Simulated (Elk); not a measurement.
# LuN (Fm-3m) in Elk: tuning mixer

Aim: find the choice of mixer that runs LuN fastest, at PBE. This setting moves, with any that are tied to it; all else stays.

Program: Elk 11.2.3 (patched build). These are calculated values, not measurements. Logs are shortened: lines on timing, memory, paths and dates and some standing lists are left out, and cuts for length are marked.

## (1) The structure

Symmetry: Fm-3m, No. 225, cubic system. The conventional cell has a = 4.766 Å, b = 4.766 Å, c = 4.766 Å, α = 90.00°, β = 90.00°, γ = 90.00°. Lu (site symmetry m-3m) is surrounded by 6 N at 2.38 Å. Around N (site symmetry m-3m) lie 6 Lu at 2.38 Å.

## (2) With mixer Broyden

The input, elk.in:

```
tasks
  0

xctype
  20

rgkmax
  8.0

gmaxvr
  14.0

lmaxapw
  9

lmaxo
  8

nrmtscf
  1.5

nempty
  8

epspot
  1e-06

epsengy
  1e-05

maxscl
  80

stype
  3

swidth
  0.001837466

mixtype
  3

tforce
  .true.

sppath
  './'

avec
  0.00000000000 4.50321735498 4.50321735498
  4.50321735498 0.00000000000 4.50321735498
  4.50321735498 4.50321735498 0.00000000000

atoms
  2
  'Lu.in'
  1
  0.0000000000 0.0000000000 0.0000000000   0.000 0.000 0.000
  'N.in'
  1
  0.5000000000 0.5000000000 0.5000000000   0.000 0.000 0.000

ngridk
  10 10 10
```

The input, Lu.in:

```
 'Lu'                                       : spsymb
 'lutetium'                                 : spname
  -71.0000                                  : spzn
   318945.3298                              : spmass
  0.237356E-06    2.6200    57.8887    700    : rminsp, rmt, rmaxsp, nrmt
  21                                        : nstsp
   1   0   1   2.00000  T                   : nsp, lsp, ksp, occsp, spcore
   2   0   1   2.00000  T
   2   1   1   2.00000  T
   2   1   2   4.00000  T
   3   0   1   2.00000  T
   3   1   1   2.00000  T
   3   1   2   4.00000  T
   3   2   2   4.00000  T
   3   2   3   6.00000  T
   4   0   1   2.00000  T
   4   1   1   2.00000  T
   4   1   2   4.00000  T
   4   2   2   4.00000  T
   4   2   3   6.00000  T
   4   3   3   6.00000  F
   4   3   4   8.00000  F
   5   0   1   2.00000  F
   5   1   1   2.00000  F
   5   1   2   4.00000  F
   5   2   2   1.00000  F
   6   0   1   2.00000  F
   1                                        : apword
    0.1500   0  F                           : apwe0, apwdm, apwve
   0                                        : nlx
   7                                        : nlorb
   0   2                                    : lorbl, lorbord
    0.1500   0  F                           : lorbe0, lorbdm, lorbve
    0.1500   1  F
   1   2                                    : lorbl, lorbord
    0.1500   0  F                           : lorbe0, lorbdm, lorbve
    0.1500   1  F
   2   2                                    : lorbl, lorbord
    0.1500   0  F                           : lorbe0, lorbdm, lorbve
    0.1500   1  F
   3   2                                    : lorbl, lorbord
    0.1500   0  F                           : lorbe0, lorbdm, lorbve
    0.1500   1  F
   3   2                                    : lorbl, lorbord
    0.1500   0  F                           : lorbe0, lorbdm, lorbve
   -0.3291   0  T
   0   2                                    : lorbl, lorbord
    0.1500   0  F                           : lorbe0, lorbdm, lorbve
   -2.2383   0  T
   1   2                                    : lorbl, lorbord
    0.1500   0  F                           : lorbe0, lorbdm, lorbve
   -1.0908   0  T
```

The input, N.in:

```
 'N'                                        : spsymb
 'nitrogen'                                 : spname
  -7.00000                                  : spzn
   25532.65216                              : spmass
  0.755929E-06    1.6800    34.9411    300    : rminsp, rmt, rmaxsp, nrmt
   4                                        : nstsp
   1   0   1   2.00000  T                   : nsp, lsp, ksp, occsp, spcore
   2   0   1   2.00000  F
   2   1   1   1.00000  F
   2   1   2   2.00000  F
   1                                        : apword
    0.1500   0  F                           : apwe0, apwdm, apwve
   0                                        : nlx
   3                                        : nlorb
   0   2                                    : lorbl, lorbord
    0.1500   0  F                           : lorbe0, lorbdm, lorbve
    0.1500   1  F
   1   2                                    : lorbl, lorbord
    0.1500   0  F                           : lorbe0, lorbdm, lorbve
    0.1500   1  F
   0   2                                    : lorbl, lorbord
    0.1500   0  F                           : lorbe0, lorbdm, lorbve
   -0.6770   0  T
```

Potentials or basis: APW+lo.

Run with:

```bash
> OMP_NUM_THREADS=16 elk
```

INFO.OUT:

```text
┌─────────────────────────┐
│ Elk code version 11.2.3 │
└─────────────────────────┘

All units are atomic (Hartree, Bohr, etc.)

┌─────────────────────────────────────────────────┐
│ Ground-state run starting from atomic densities │
└─────────────────────────────────────────────────┘

Lattice vectors :
   0.000000000       4.503217355       4.503217355
   4.503217355       0.000000000       4.503217355
   4.503217355       4.503217355       0.000000000

Reciprocal lattice vectors :
 -0.6976329157      0.6976329157      0.6976329157
  0.6976329157     -0.6976329157      0.6976329157
  0.6976329157      0.6976329157     -0.6976329157

Unit cell volume      :    182.6411882
Brillouin zone volume :    1.358128557

Muffin-tin inner radius fraction :   0.1000000000E-01

Nuclei treated as point charges

Species : 1 (Lu)
 parameters loaded from : Lu.in
 name : lutetium
 nuclear charge    :   -71.00000000
 electronic charge :    71.00000000
 atomic mass :    318945.3298
 muffin-tin radius :    2.620000000
 number of radial points in muffin-tin :   1049
 inner part over the whole radius :   0.9896684456E-02
 number on inner part of muffin-tin    :    758
 approximate nuclear radius :   0.9954169502E-04
 number of mesh points to nuclear radius :    407
 atomic positions (lattice), magnetic fields (Cartesian) :
  1 :   0.00000000  0.00000000  0.00000000    0.00000000  0.00000000  0.00000000

Species : 2 (N)
 parameters loaded from : N.in
 name : nitrogen
 nuclear charge    :   -7.000000000
 electronic charge :    7.000000000
 atomic mass :    25532.65216
 muffin-tin radius :    1.680000000
 number of radial points in muffin-tin :    449
 inner part over the whole radius :   0.9788312409E-02
 number on inner part of muffin-tin    :    311
 approximate nuclear radius :   0.4939692610E-04
 number of mesh points to nuclear radius :    138
 atomic positions (lattice), magnetic fields (Cartesian) :
  1 :   0.50000000  0.50000000  0.50000000    0.00000000  0.00000000  0.00000000

Total number of atoms per unit cell :    2
Total muffin-tin volume :    95.19595416
 ratio of muffin-tin to unit cell volume :   0.5212184344

Spin treatment :
 spin-unpolarised

Number of Bravais lattice symmetries :   48
Number of crystal symmetries         :   48
Crystal has inversion symmetry
Real symmetric eigensolver will be used

[... 70 lines left out ...]
 Madelung                    :     -18205.833031263
 xc potential                :     -393.69837549109
 exchange                    :     -304.66939508809
 correlation                 :     -4.4775601809294
 electron entropic           :    -0.10621530636756E-06
 total energy                :     -14636.302141257
[... 9 lines left out ...]
Charges :
 core                        :    48.00000000
 valence                     :    30.00000000
 interstitial                :    2.442271931
 muffin-tins (core leakage)
  species : 1 (Lu)
   atom 1                    :    68.65169155     (  0.1523837298E-05)
  species : 2 (N)
   atom 1                    :    6.906036517     ( -0.2642784169E-06)
 total in muffin-tins        :    75.55772807
 total calculated charge     :    77.99952151
 total charge                :    78.00000000
 error                       :   0.4784949566E-03

┌─────────────────┐
│ Loop number : 2 │
└─────────────────┘

Energies :
 Fermi                       :     0.18060758729391
 sum of occupied eigenvalues :     -8940.0976883402
 electron kinetic            :      16303.702068287
 core electron kinetic       :      15807.333336406
 Coulomb                     :     -30631.180088719
 Coulomb potential           :     -24849.505514719
 nuclear-nuclear             :     -1355.7053005888
 electron-nuclear            :     -33726.905689930
 Madelung                    :     -18206.427331360
 xc potential                :     -394.29424190810
 exchange                    :     -304.68080222034
 correlation                 :     -4.4781472959304
 electron entropic           :    -0.66314841721184E-07
 total energy                :     -14636.636970015
[... 9 lines left out ...]
Charges :
 core                        :    48.00000000
 valence                     :    30.00000000
 interstitial                :    2.449971870
 muffin-tins (core leakage)
  species : 1 (Lu)
   atom 1                    :    68.66486693     (  0.1516957916E-05)
  species : 2 (N)
   atom 1                    :    6.885161201     ( -0.2629803264E-06)
 total in muffin-tins        :    75.55002813
 total calculated charge     :    77.99952516
 total charge                :    78.00000000
 error                       :   0.4748387448E-03

RMS change in Kohn-Sham potential (target) :    1.219348767     (  0.1000000000E-05)
Absolute change in total energy (target)   :   0.3348287576     (  0.1000000000E-04)

[... 16 loops left out; their totals and residuals stand in TOTENERGY.OUT and RMSDVS.OUT ...]

┌──────────────────┐
│ Loop number : 19 │
└──────────────────┘

Energies :
 Fermi                       :     0.33884234943407
 sum of occupied eigenvalues :     -8932.4918018306
 electron kinetic            :      16309.438798613
 core electron kinetic       :      15807.429529795
 Coulomb                     :     -30636.231474374
 Coulomb potential           :     -24837.564045545
 nuclear-nuclear             :     -1355.7053005888
 electron-nuclear            :     -33748.770010224
 Madelung                    :     -18217.449451602
 xc potential                :     -404.36655489862
 exchange                    :     -304.75074225681
 correlation                 :     -4.4970618996825
 electron entropic           :    -0.19641934252455E-04
 total energy                :     -14636.040499560
[... 9 lines left out ...]
Charges :
 core                        :    48.00000000
 valence                     :    30.00000000
 interstitial                :    2.707561736
 muffin-tins (core leakage)
  species : 1 (Lu)
   atom 1                    :    69.13003043     (  0.1370879389E-05)
  species : 2 (N)
   atom 1                    :    6.162407839     ( -0.2422774275E-06)
 total in muffin-tins        :    75.29243826
 total calculated charge     :    77.99965884
 total charge                :    78.00000000
 error                       :   0.3411629201E-03

RMS change in Kohn-Sham potential (target) :   0.1279206736E-07 (  0.1000000000E-05)
Absolute change in total energy (target)   :   0.8229202649E-05 (  0.1000000000E-04)

Convergence targets achieved

┌──────────────────┐
│ Loop number : 20 │
└──────────────────┘

Energies :
 Fermi                       :     0.33884236434093
 sum of occupied eigenvalues :     -8932.4918009683
 electron kinetic            :      16309.438799449
 core electron kinetic       :      15807.429530308
 Coulomb                     :     -30636.231474821
 Coulomb potential           :     -24837.564045669
 nuclear-nuclear             :     -1355.7053005888
 electron-nuclear            :     -33748.770010924
 Madelung                    :     -18217.449451986
 xc potential                :     -404.36655474809
 exchange                    :     -304.75074226408
 correlation                 :     -4.4970618995665
 electron entropic           :    -0.19641934331408E-04
 total energy                :     -14636.040499177
[... 9 lines left out ...]
Charges :
 core                        :    48.00000000
 valence                     :    30.00000000
 interstitial                :    2.707561733
 muffin-tins (core leakage)
  species : 1 (Lu)
   atom 1                    :    69.13003043     (  0.1370880312E-05)
  species : 2 (N)
   atom 1                    :    6.162407834     ( -0.2422773662E-06)
 total in muffin-tins        :    75.29243827
 total calculated charge     :    77.99965884
 total charge                :    78.00000000
 error                       :   0.3411629177E-03

┌──────────────────────────────┐
│ Self-consistent loop stopped │
└──────────────────────────────┘

Warning : forces by one radial function for each l from d on (see nxlo)

Wrote STATE.OUT

Warning : forces can be off the total's slope at a low rgkmax or by a GGA

Forces :
 species :    1 (Lu)
  atom :    1
   Hellmann-Feynman          :     0.00000000   -0.00000000   -0.00000000
   IBS                       :    -0.00000000    0.00000000    0.00000000
   total force               :     0.00000000   -0.00000000    0.00000000
   total magnitude           :     0.00000000
 species :    2 (N)
  atom :    1
   Hellmann-Feynman          :    -0.00000000    0.00000000   -0.00000000
   IBS                       :     0.00000000   -0.00000000    0.00000000
   total force               :    -0.00000000    0.00000000   -0.00000000
   total magnitude           :     0.00000000
```

It took 8.3 s on 16 threads of Arm Neoverse N1, host not shared; peak memory 0.23 GiB.

What came out:

| Item | Value |
| --- | --- |
| Free energy | -398266.9511 eV |
| Band gap on the k mesh | none (metal or under the smearing width) |
| Density of states at the Fermi level | 0.06 states/eV per cell |

## (3) With mixer Broyden, history 3

Changes to elk.in since step 2:

```diff
@@ -42,2 +42,5 @@
 
+mixsdb
+  3
+
 tforce
```

Lu.in is that of step 2.

N.in is that of step 2.

Potentials or basis: APW+lo.

Run with:

```bash
> OMP_NUM_THREADS=16 elk
```

Run time: 8.3 s. Hardware: 16 threads of Arm Neoverse N1, host not shared; peak memory 0.23 GiB.

It converged, with:

* Free energy: -398266.9512 eV
* Band gap on the k mesh: none (metal or under the smearing width)
* Density of states at the Fermi level: 0.06 states/eV per cell

## (4) With mixer Broyden, history 10

Changes to elk.in since step 3:

```diff
@@ -43,3 +43,3 @@
 mixsdb
-  3
+  10
```

Lu.in is that of step 3.

N.in is that of step 3.

Run with:

```bash
> OMP_NUM_THREADS=16 elk
```

Wall time 8.4 s (16 threads of Arm Neoverse N1, host not shared); peak memory 0.24 GiB.

It converged, with:

```yaml
Free_energy: -398266.9511 eV
Band_gap_on_the_k_mesh: none (metal or under the smearing width)
Density_of_states_at_the_Fermi_level: 0.06 states/eV per cell
```

## (5) With mixer adaptive linear

Changes to elk.in since step 4:

```diff
@@ -40,6 +40,3 @@
 mixtype
-  3
-
-mixsdb
-  10
+  1
```

Lu.in is that of step 4.

N.in is that of step 4.

Run with:

```bash
> OMP_NUM_THREADS=16 elk
```

It took 11 s on 16 threads of Arm Neoverse N1, host not shared; peak memory 0.23 GiB.

It converged, with:

| Quantity | Value |
| --- | --- |
| Free energy | -398266.9509 eV |
| Band gap on the k mesh | none (metal or under the smearing width) |
| Density of states at the Fermi level | 0.06 states/eV per cell |

## (6) With mixer adaptive linear, beta0 0.2

Changes to elk.in since step 5:

```diff
@@ -42,2 +42,5 @@
 
+beta0
+  0.2
+
 tforce
```

Lu.in is that of step 5.

N.in is that of step 5.

Potentials or basis: APW+lo.

Run with:

```bash
> OMP_NUM_THREADS=16 elk
```

Run time: 10 s. Hardware: 16 threads of Arm Neoverse N1, host not shared; peak memory 0.23 GiB.

The run converged. Its results:

```
Free energy                          : -398266.9513 eV
Band gap on the k mesh               : none (metal or under the smearing width)
Density of states at the Fermi level : 0.06 states/eV per cell
```

## (7) With mixer linear 0.1

Changes to elk.in since step 6:

```diff
@@ -40,6 +40,6 @@
 mixtype
-  1
+  0
 
 beta0
-  0.2
+  0.1
```

Lu.in is that of step 6.

N.in is that of step 6.

Run with:

```bash
> OMP_NUM_THREADS=16 elk
```

Wall time 31 s (16 threads of Arm Neoverse N1, host not shared); peak memory 0.22 GiB.

No converged result was reached.

## (8) With mixer linear 0.3

Changes to elk.in since step 7:

```diff
@@ -43,3 +43,3 @@
 beta0
-  0.1
+  0.3
```

Lu.in is that of step 7.

N.in is that of step 7.

Run with:

```bash
> OMP_NUM_THREADS=16 elk
```

It took 17 s on 16 threads of Arm Neoverse N1, host not shared; peak memory 0.22 GiB.

Results (log left out):

```yaml
Free_energy: -398266.9512 eV
Band_gap_on_the_k_mesh: none (metal or under the smearing width)
Density_of_states_at_the_Fermi_level: 0.06 states/eV per cell
```

## (9) With mixer Broyden on the density

Changes to elk.in since step 8:

```diff
@@ -40,6 +40,6 @@
 mixtype
-  0
+  3
 
-beta0
-  0.3
+mixrho
+  .true.
```

Lu.in is that of step 8.

N.in is that of step 8.

Potentials or basis: APW+lo.

Run with:

```bash
> OMP_NUM_THREADS=16 elk
```

Wall time 11 s (16 threads of Arm Neoverse N1, host not shared); peak memory 0.23 GiB.

It converged, with:

- Free energy: -398266.9511 eV
- Band gap on the k mesh: none (metal or under the smearing width)
- Density of states at the Fermi level: 0.06 states/eV per cell

## (10) Summary

| mixer | energy less the last converged row (meV/atom) | SCF cycles | wall time (s) | peak memory (GiB) |
| --- | --- | --- | --- | --- |
| Broyden | -0.01 | 20 | 8.3 | 0.23 |
| Broyden, history 3 | -0.03 | 20 | 8.3 | 0.23 |
| Broyden, history 10 | 0.00 | 20 | 8.4 | 0.24 |
| adaptive linear | 0.11 | 28 | 11 | 0.23 |
| adaptive linear, beta0 0.2 | -0.08 | 25 | 10 | 0.23 |
| linear 0.1 | not converged | - | - | - |
| linear 0.3 | -0.03 | 42 | 17 | 0.22 |
| Broyden on the density | 0.00 | 26 | 11 | 0.23 |

Fastest here: Broyden (8.3 s), level within noise with Broyden, history 3, Broyden, history 10; slowest of those that converged: linear 0.3 (17 s). These are single runs, one after another on one machine, so differences under about a fifth mean little.
